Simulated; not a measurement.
The system is TiPd3.

```
Pd Ti
1.0
     3.82000    0.00000    0.00000
     0.00000    3.82000    0.00000
     0.00000    0.00000    3.82000
Pd Ti
3 1
Direct
  0.50000 0.50000 0.00000
  0.50000 0.00000 0.50000
  0.00000 0.50000 0.50000
  0.00000 0.00000 0.00000
```

Below is the output of the program for this cell. Logs are shortened: lines on timing, memory, paths and dates and some standing lists are left out, and cuts for length are marked.

```text
Warning: RAYON_NUM_THREADS=2 ignored (pool sized by the plan → 2); use --threads N
Engine: dft, aarch64-unknown-linux-gnu
Pseudopotentials: kind: paw
Pseudopotential: Pd, paw, valence charge 18, recommended cutoff 420 eV (normal), Pd.paw
Pseudopotential: Ti, paw, valence charge 12, recommended cutoff 420 eV (normal), Ti.paw
Functional definition: PBE
  parameter kappa = 0.804
  parameter beta = 0.06672455060314922
  exchange = pbe_x(kappa = kappa, mu = beta*pi^2/3)
  correlation = pbe_c(beta = beta)
Crystal: 4 atoms, lattice volume = 55.743 Å³
Basis set: ecut = 420 eV, 1045 PW (Γ), exchange–correlation on 54×54×54 points (8 copies of the dense FFT grid, shifted against one another)
Bands: 40, of which v1, the nominal top of the filled ones, is band 33 counted from 1 (32 counted from 0)
Symmetry: 48 space group operations
Space group: Pm-3m (ITA 221), of the structure as read, at distance tolerance 3.8e-5 Å
k-points: 20 of 343
Non-local potential: Pd, projectors of the file, l = 0: 2, l = 1: 2, l = 2: 2, l = 3: 1
Non-local potential: Ti, projectors of the file, l = 0: 3, l = 1: 2, l = 2: 3, l = 3: 1
PAW form: soft (Blöchl's): semilocal exchange-correlation on the pseudo side does not see the compensation charge
PAW one-centre angular grid: Pd, 590 points (default); XC on 64 Gauss nodes
PAW one-centre angular grid: Ti, 590 points (default); XC on 64 Gauss nodes
Initial density: superposition of atomic densities (neutral atoms: chi_scale 0, normalization atom), corrected by the library's trained network
Initial wavefunctions: pseudopotential atomic-orbital guess
Functional: x = pbe(κ = 0.804, μ = 0.2195149727645171), c = pbe(β = 0.06672455060314922)
SCF iter   1: F=—  HF=-23420.553742 eV  |F-HF|=—  |Δ(HF+E_count)|=         —  Δρ=4.84e-3  dr2=3.32e-3  ethr=1.77e-3  ⟨swp⟩=5.8  Hψ=2899  notcnv=0
preconditioner: auto → Resta (q_TF=auto, 2.806 Å⁻¹)  ε∞=26.1  [insulator: Δε(μ)=0.177 eV  Ē_g=5.792 eV  σ=0.050 eV  W_gap=0.71  n_scr=18 (ndim 8)  ℏωp=29.0 eV  f_vac=0.000  D(μ)=1.14/eV (n_scr^D=6)  ε∞_Penn≈26.1]
SCF iter   2: F=—  HF=-23420.553997 eV  |F-HF|=—  |Δ(HF+E_count)|=   2.55e-4  Δρ=2.62e-3  dr2=1.07e-3  ethr=5.02e-6  ⟨swp⟩=1.6  Hψ=1006  notcnv=0
SCF iter   3: F=—  HF=-23420.554116 eV  |F-HF|=—  |Δ(HF+E_count)|=   1.19e-4  Δρ=2.68e-4  dr2=2.31e-5  ethr=1.63e-6  ⟨swp⟩=1.4  Hψ=1022  notcnv=0
SCF iter   4: F=—  HF=-23420.554028 eV  |F-HF|=—  |Δ(HF+E_count)|=   8.80e-5  Δρ=5.81e-5  dr2=1.39e-6  ethr=3.50e-8  ⟨swp⟩=1.4  Hψ=868  notcnv=0
iter 5 did not close the SCF: its close was put off for the readings that it lacked (scf_convergence_deferred on its scf_iter line)
SCF iter   5: F=-23420.554028 eV  HF=-23420.554028 eV  |F-HF|=1.54e-8  |Δ(HF+E_count)|=   8.42e-9  Δρ=1.42e-5  dr2=8.29e-8  ethr=2.10e-9  ⟨swp⟩=1.4  Hψ=847  notcnv=0
SCF iter   6: F=-23420.554028 eV  HF=-23420.554028 eV  |F-HF|=1.20e-10  |Δ(HF+E_count)|=   7.71e-9  Δρ=2.92e-6  dr2=2.62e-9  ethr=1.26e-10  ⟨swp⟩=5.4  Hψ=4528  notcnv=0
SCF 1 converged in 6 iterations: F = -23420.554028 eV  dr2 = 2.62e-9
  greatest PAW one-centre occupation: 0.999 electrons in one spin orbital (limit 2), on the Pd atom at site 0 (counted from 0), in its partial waves of l = 0
SCF converged after 6 iterations
Free energy (F): -23420.554028 eV
Harris-Foulkes:  -23420.554028 eV  (|F-HF|=1.20e-10)
Internal energy: -23420.542598 eV  (E = F + TS)
E sigma→0 (E₀):  -23420.548313 eV
Entropy (-TS):   -0.011430 eV (-2.858 meV/atom)
Fermi energy:    21.314036 eV
--- Per-component energies (eV) ---
  E_band       = -477.303771
  E_kinetic    = 1822.131783
  E_local      = -5899.462939  (includes V_loc(G=0)·N_el)
  E_nonlocal   = 653.944257
  E_hartree    = 2434.040446
  E_xc         = -609.428623
  E_vxc        = -764.905450  (∫ρ·V_xc dr)
  E_paw        = -12296.527790  (= ΣΔE_a)
  E_vpaw       = -1157.094279  (= ΣTr[D̂ρ^β])
  E_aug_tail   = 0.000885  (compensation charges beyond the density's cutoff)
  E_ewald      = -9525.240617
  E_smearing   = -0.011430  (= −TS)
  E_closure    = -0.000000  (closes the sum)
  Σ components = -23420.554028   (vs F -23420.554028, Δ=0.00e0)
--- Forces (eV/Å), atoms counted from 1 ---
  atom   1  Pd     0.00000000    -0.00000000    -0.00000000
  atom   2  Pd     0.00000000    -0.00000000     0.00000000
  atom   3  Pd     0.00000000    -0.00000000    -0.00000000
  atom   4  Ti     0.00000000    -0.00000000    -0.00000000
  max |Σ_I F_I| component: 6.28e-29 eV/Å
--- Stress (GPa, compression-positive) ---
       17.907783      -0.000000      -0.000000
       -0.000000      17.907783       0.000000
       -0.000000       0.000000      17.907783
  P = ⅓ Tr σ = 17.9078 GPa (179.078 kbar)
--- Band table (eV; the first three rows and the last of 20) ---
  k-point 0: bands = ["-64.0103", "-63.9397", "-63.9397", "-36.8082", "-29.8781", "-29.8781", "-29.8781", "-29.7214", "-29.7214", "-29.7214", "-29.4954", "-29.4954", "-29.4954", "-13.0414", "-13.0414", "-13.0414", "12.9611", "14.5729", "14.8167", "14.8167", "15.0994", "15.0994", "15.0994", "17.7239", "17.7239", "17.7239", "19.3570", "19.3570", "20.1475", "20.6724", "20.6724", "20.6724", "22.5141", "22.5141", "23.1808", "23.1808", "23.1808", "23.8049", "23.8049", "23.8049"]
  k-point 1: bands = ["-64.0072", "-63.9428", "-63.9397", "-36.8085", "-29.8689", "-29.8689", "-29.8635", "-29.7242", "-29.7242", "-29.7222", "-29.5108", "-29.5019", "-29.5019", "-13.0479", "-13.0426", "-13.0426", "13.2225", "14.7272", "14.9311", "15.0083", "15.1937", "15.2512", "15.2512", "17.5868", "17.7985", "17.7985", "19.1822", "19.3840", "19.9737", "20.0789", "20.0789", "20.6728", "22.0967", "22.3904", "22.4464", "22.4464", "23.0715", "23.1686", "25.0692", "25.0692"]
  k-point 2: bands = ["-63.9988", "-63.9511", "-63.9396", "-36.8092", "-29.8448", "-29.8448", "-29.8249", "-29.7331", "-29.7331", "-29.7240", "-29.5512", "-29.5172", "-29.5172", "-13.0626", "-13.0451", "-13.0451", "13.9458", "15.1265", "15.2101", "15.4545", "15.5223", "15.6957", "15.6957", "17.2311", "17.9267", "17.9267", "18.7341", "18.9932", "18.9932", "19.3492", "19.5771", "20.5037", "20.6739", "21.7215", "21.7215", "22.1206", "22.3582", "23.1433", "26.9141", "26.9141"]
  k-point 19: bands = ["-63.9653", "-63.9618", "-63.9618", "-36.8060", "-29.8962", "-29.8920", "-29.8920", "-29.8720", "-29.6128", "-29.6128", "-29.6104", "-29.4631", "-29.4631", "-13.0581", "-13.0559", "-13.0559", "14.8780", "14.9961", "15.1089", "15.1089", "17.0056", "17.0056", "17.1766", "17.6112", "17.8579", "17.8579", "18.1532", "18.1532", "19.6038", "19.6038", "20.2747", "20.3366", "20.8839", "21.5352", "21.5352", "22.2682", "22.2682", "23.0948", "23.0948", "23.1443"]
```

Task: Write the input and the command behind it.

Result: Single point with PBE, no spin polarisation. The files as run (others can give the same):

input.yaml
```yaml
crystal:
  lattice:
    - [3.82, 0.0, 0.0]
    - [0.0, 3.82, 0.0]
    - [0.0, 0.0, 3.82]
  atoms:
    - { symbol: Pd, position: [0.5, 0.5, 0.0] }
    - { symbol: Pd, position: [0.5, 0.0, 0.5] }
    - { symbol: Pd, position: [0.0, 0.5, 0.5] }
    - { symbol: Ti, position: [0.0, 0.0, 0.0] }
hamiltonian:
  xc: pbe
  pseudopotentials: { kind: paw }
kpoints:
  mp_grid: { grid: [7, 7, 7] }
scf:
  occupations: { method: fermi_dirac, width: 0.05 }
output:
  forces: true
  stress: true
  eigenvalues: true
  write_density: true
  write_potential: true
  elf: true
  volumetric_format: npy
```

Potentials or basis: built-in PAW.
Run with:
```bash
$ dft run input.yaml --threads 2 --pin off --max-ram 5120MiB --backend cpu --events-out ev --progress --plain --runs-dir out
```

Caveat: so large a pressure means that the cell lies far from this level's equilibrium, or that cutoff or potentials fall short.

Time and hardware: the PBE single point behind this (4 atoms in its input) took 1.5 s of wall time on 2 threads of Arm Neoverse V2, with a peak memory of 0.34 GiB. The host was shared with other jobs. The program was a development build.
